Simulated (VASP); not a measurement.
TiPd:

```
Ti Pd
1.0
     3.18000    0.00000    0.00000
     0.00000    3.18000    0.00000
     0.00000    0.00000    3.18000
Ti Pd
1 1
Direct
  0.50000 0.50000 0.50000
  0.00000 0.00000 0.00000
```

```yaml
Program: VASP 6.6.1
Task: relaxation of cell and atoms
Functional: PBEsol
Potentials_or_basis: VASP PAW PBE potentials, release 64 (Ti_sv, Pd)
Cutoff: 600 eV
k_mesh: 14 × 14 × 14
Occupations: gaussian, width 0.1 eV
Spin: no spin polarisation
```

At the start: pressure -7.1 GPa; volume 16.08 Å³/atom.

**Question.** How do energy, volume and symmetry change on relaxing?

**Answer.** Over 4 steps the energy falls by 16.8 meV/atom and the volume is 15.35 Å³/atom (-4.6 %); space group Pm-3m (No. 221, to 0.05 Å).

Step by step:
```
step  energy change (eV)  largest force (eV/Å)  pressure (GPa)  volume (Å³)
   1              0.0000                0.0000           -7.11        32.16
   2              0.0254                0.0000           11.39        28.95
   3             -0.0337                0.0000           -0.10        30.72
   4             -0.0337                0.0000            0.01        30.69
```

Final structure:
```
CELL_PARAMETERS angstrom
3.13095 0.00000 0.00000
0.00000 3.13095 0.00000
0.00000 0.00000 3.13095
ATOMIC_POSITIONS crystal
Ti 0.50000 0.50000 0.50000
Pd 0.00000 0.00000 0.00000
```

Caveat: the PAW data sets were made with another functional, which shifts forces and pressure a little.

Run time: the PBEsol cell relaxation behind this (2 atoms in its input) needed 7.6 min of wall time on one MPI rank of Intel Xeon Platinum 8259CL (Skylake/Cascade Lake). The command was `mpirun -np 1 vasp_std > vasp.out`. The host was shared with other jobs.
